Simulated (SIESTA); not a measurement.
TlI under changes of volume

One of the cells (37.731 Å³/atom); the others are scaled copies at fixed shape and fractional positions:

```
CELL_PARAMETERS angstrom
4.22580 0.00000 0.00000
0.00000 4.22580 0.00000
0.00000 0.00000 4.22580
ATOMIC_POSITIONS crystal
Tl 0.00000 0.00000 0.00000
I 0.50000 0.50000 0.50000
```

| Quantity | Value |
| --- | --- |
| Program | SIESTA 5.4.2 |
| Functional | PBEsol |
| Potentials or basis | PseudoDojo 0.4 standard (PBEsol files) |
| Basis | DZP (energy shift 0.003 Ry; two zetas on semicore shells) |
| Grid cutoff | 500 Ry |
| Energy shift | 0.003 Ry |
| k mesh | 6 × 6 × 6 |
| Occupations | fermi-dirac, width 0.05 eV |
| Spin | no spin polarisation |

```tsv
volume (Å³/atom)	energy over the lowest point (meV/atom)	pressure (GPa)	gap on the mesh (eV)
34.772	1.76	0.7	1.29
35.511	0.00	0.1	1.38
36.251	0.71	-0.4	1.45
37.731	8.42	-1.2	1.59
38.471	14.92	-1.6	1.65
39.211	?	?	?
```

What does the run at 39.211 Å³/atom give?

Energy over the lowest point 22.87 meV/atom; pressure -1.9 GPa; gap on the mesh 1.71 eV.

Worked out: A Birch-Murnaghan fit of order 3 (a polynomial in V^(-2/3)) to the other rows has its minimum at 35.65 Å³/atom with B0 = V·E''(V) = 25 GPa and B' = 5.2. It gives 22.90 meV/atom at 39.211 Å³/atom, against the run's 22.87, and -dE/dV = -1.9 GPa, against -1.9. A straight line through the other rows of the gap, of slope 3.53 eV per unit of ln V, extrapolates to 1.72 eV, against the run's 1.71.

Energies are extrapolated to zero smearing.

Caveats: spin-orbit coupling is left out, which as a rule narrows the gap of such compounds by several tenths of an eV; the basis of atomic orbitals isn't converged, which shifts pressures, moduli and gaps.

A mesh can miss the band edges.

Run times: 6 timed runs behind this (PBEsol single point; inputs of 2 atoms) needed 22 to 27 s of wall time each (median 24 s), on one thread of AMD EPYC 9R45 (Zen 5). Launch command of the longest: `siesta < TlI.fdf > TlI.out 2>&1`. The hosts were shared, so the times are rough.
